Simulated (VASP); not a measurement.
Crystal: Ba2NF.

```
CELL_PARAMETERS angstrom
4.10820 0.00000 0.00000
0.00000 4.10820 0.00000
0.00000 0.00000 5.59876
ATOMIC_POSITIONS crystal
Ba 0.50000 0.50000 0.50000
Ba 0.00000 0.00000 0.00000
F 0.50000 0.50000 0.00000
N 0.00000 0.00000 0.50000
```

The cell comes from a database or a generator and needn't be the stable form of this composition.

Base run:

| Item | Value |
| --- | --- |
| Program | VASP 6.6.1 |
| Functional | revPBE |
| Potentials or basis | VASP PAW PBE potentials, release 64 (Ba_sv, F, N) |
| Cutoff | 520 eV |
| k mesh | 5 × 5 × 4 |
| Occupations | fermi-dirac, width 0.05 eV |
| Spin | no spin polarisation |

Its results: pressure 1.7 GPa.

Q: The run is repeated on the same cell with these changes: functional from revPBE to PBE. What comes out?

A: Pressure 0.1 GPa.

PBE binds more tightly than revPBE, so the same cell stands under less pressure.

Caveats: the PAW data sets were made with another functional, which shifts forces and pressure a little (some runs).

Wall times with 4 atoms in the input: PBE band structure, 2 min; revPBE band structure, 2 min. They ran on one MPI rank of AMD EPYC 7R13 (Zen 3). Launch command: `mpirun -np 1 vasp_std > vasp.out`. Each time covers all that its run computed. The hosts were shared with other jobs.
